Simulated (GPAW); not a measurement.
Crystal: KRuN.

```
Ru K N
1.0
     2.84110   -1.64553    0.00000
     2.84110    1.64553    0.00000
    -1.89152    0.00000    5.60289
Ru K N
1 1 1
Direct
  0.42294 0.42294 0.54549
  0.92771 0.92771 0.05918
  0.73135 0.73135 0.46833
```

The cell comes from a database or a generator and needn't be the stable form of this composition.

Base run:

| Quantity | Value |
| --- | --- |
| Program | GPAW 26.7.0 |
| Functional | RPBE |
| Potentials or basis | the program's PAW data sets (release 1.2.1) made for this functional |
| Cutoff | 800 eV |
| Basis | pw |
| k mesh | 9 × 9 × 5 |
| Occupations | gaussian, width 0.05 eV |
| Spin | no spin polarisation |

Its results: band gap on the k mesh 0.59 eV, indirect (least direct gap 1.22 eV); pressure 1.8 GPa; largest force 0.046 eV/Å.

Question: The run is repeated on the same cell with these changes: functional from RPBE to LDA. What comes out?

Answer: Band gap on the k mesh 0.58 eV, indirect (least direct gap 1.22 eV); pressure -9.8 GPa; largest force 0.681 eV/Å.

LDA binds more tightly than RPBE, so the same cell stands under less pressure.

Caveats: an odd mesh through Γ misses points on the zone boundary, where band edges often lie.

Wall-clock times with 3 atoms in the input: LDA single point, 68 s; RPBE single point, 71 s. They ran on one thread of AMD EPYC 9R45 (Zen 5). Each time covers all that its run computed. The hosts were shared with other jobs, which can slow a run.
